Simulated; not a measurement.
# One structure, 3 elements: ZnO, ZnS, ZnSe

Plane-wave DFT with scalar-relativistic PAW potentials, cutoff 500 eV, Γ-centred meshes chosen by cell and gap, Gaussian smearing with energies taken to zero width. Every cell was relaxed (cell and atoms) in a run of its own, within the symmetry of its start. Functional: r2SCAN.

All members share space group P6_3mc and the same sites; only the element on one set of sites changes (O, S, Se). Members needn't be the stable form of their composition. Energies over the elements, where given, are against the elements' standard states in the same functional (H₂, N₂, O₂ and halogens uncorrected, Hg as a solid). The first member:

Space group P6_3mc (No. 186). a = 3.235 Å, b = 3.235 Å, c = 5.212 Å, α = 90.00°, β = 90.00°, γ = 120.00°
| atom | site | symmetry | x | y | z |
| --- | --- | --- | --- | --- | --- |
| Zn | 2b | 3m. | 0.6667 | 0.3333 | 0.5004 |
| O | 2b | 3m. | 0.6667 | 0.3333 | 0.8799 |

| compound | V (Å³/atom) | a (Å) | c (Å) | gap on mesh (eV) | energy over elements (eV/atom) |
| --- | --- | --- | --- | --- | --- |
| ZnO | 11.81 | 3.235 | 5.212 | 1.24 | -1.637 |
| ZnSe | 22.75 | 3.999 | 6.571 | 1.92 | -0.847 |

Task: Predict the member with S.

Result: V (Å³/atom) 19.59, a (Å) 3.807, c (Å) 6.245, gap on mesh (eV) 2.78, energy over elements (eV/atom) -0.979. Interpolating linearly in period between O and Se would give 17.28 Å³/atom (11.8 % too small) and a gap of 1.58 eV, with -1.242 eV/atom over the elements. Over the whole series the volume grows at each step down the group; the gap has no steady trend; binding against the elements weakens. Less electronegative, larger anions gain less from charge transfer and lattice energy, in line with the weaker binding.

Timing: 6 timed runs behind this (inputs of 2 to 32 atoms) took 11 to 49 s of wall time each (median 31 s), on 1 to 10 threads of various Arm Neoverse and Intel Xeon processors (where recorded). Launch command of the longest: `dft run input.yaml --threads 1 --pin off --max-ram 2560MiB --backend cpu --events-out ev --progress --plain --runs-dir out`. Some hosts were shared with other jobs. The program was a development build.
